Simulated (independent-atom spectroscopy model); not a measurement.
Ni₁₂P₅: microprobe k-ratios

Material: Ni₁₂P₅, density 7.795 g/cm³ (from a DFT-relaxed cell). Simulated microprobe data: single-scattering Monte Carlo (8000 tracks, Dirac elastic cross sections, Joy-Luo stopping), k-ratios against notional pure-element standards, absorption on the way out, no fluorescence or Coster-Kronig feeding. H to Be give no line.

Input settings:

```yaml
task: "epma"
elements: ["Ni", "P"]
counts: [12, 5]
density: 7.795   # g/cm^3
beam_energy: 25.0   # keV
take_off_angle: 40   # deg
```

Beam 25 keV at normal incidence, take-off angle 40°.

```
 line  mass share (%)  k-ratio  k / mass fraction  escaping fraction  mean depth (nm)
Ni Kα            82.0    0.808               0.99               0.97              430
 P Kα            18.0   0.0946               0.52               0.41              520
```

Run: 0.93 s of CPU time on 1 thread of Intel(R) Xeon(R) Processor @ 2.60GHz (shared host), peak memory 0.87 GiB. The time includes the standards where they had not yet been cached.
